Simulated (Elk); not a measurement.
## RbCl with the speed of light scaled

```
Rb Cl
1.0
     0.00000    3.27400    3.27400
     3.27400    0.00000    3.27400
     3.27400    3.27400    0.00000
Rb Cl
1 1
Direct
  0.00000 0.00000 0.00000
  0.50000 0.50000 0.50000
```

The cell is entry 8103714 of the Crystallography Open Database, unrelaxed.

Level of theory: DFT with PBE, with spin–orbit coupling, in Elk 11.2.3 (with local patches); a Γ-centred 8×8×8 k mesh, Fermi–Dirac smearing of 0.054 eV, R·Kmax = 7.5, lmax = 8, sphere radii Rb 2.86, Cl 2.42 bohr, no spin polarisation. all-electron APW+lo with Dirac cores.

The Elk basis is close to the shipped one, so empty levels can be off by a tenth of an eV or more.

The speed of light is multiplied by the factor in the first column at a fixed cell: 100 is the non-relativistic limit, and factors under 1 make relativity stronger than in nature. Core levels are depths below the Fermi level (valence top where gapped).

| c/c0 | gap (eV) | Rb 3s (eV) | Rb 3p splitting (eV) | sphere electrons − Z, Rb |
| --- | --- | --- | --- | --- |
| 0.9 | 5.00 | 292.5 | 11.41 | -1.284 |
| 1 | 5.05 | 289.8 | 9.13 | -1.286 |
| 1.15 | ? | 287.0 | 6.82 | -1.288 |
| 1.5 | 5.18 | 283.6 | ? | -1.290 |
| 100 | 5.27 | 278.8 | 0.00 | -1.295 |

Fill in "Rb 3p splitting (eV)" for the row "1.5".

3.95.

What belongs in the row "1.15", column "gap (eV)"?

5.11.

How does the Rb 3p splitting scale with c?

From c/c0 = 0.9 to 1.5 it falls from 11.41 to 3.95 eV, a power of c^-2.08. First-order theory gives c^−2, which holds well here.

Timing: 5 timed runs behind this (inputs of 2 atoms) took 60 to 68 s of wall time each (median 61 s), on one thread of Arm Neoverse N1. Launch command: `OMP_NUM_THREADS=1 elk`. The hosts were shared, so the times are rough.
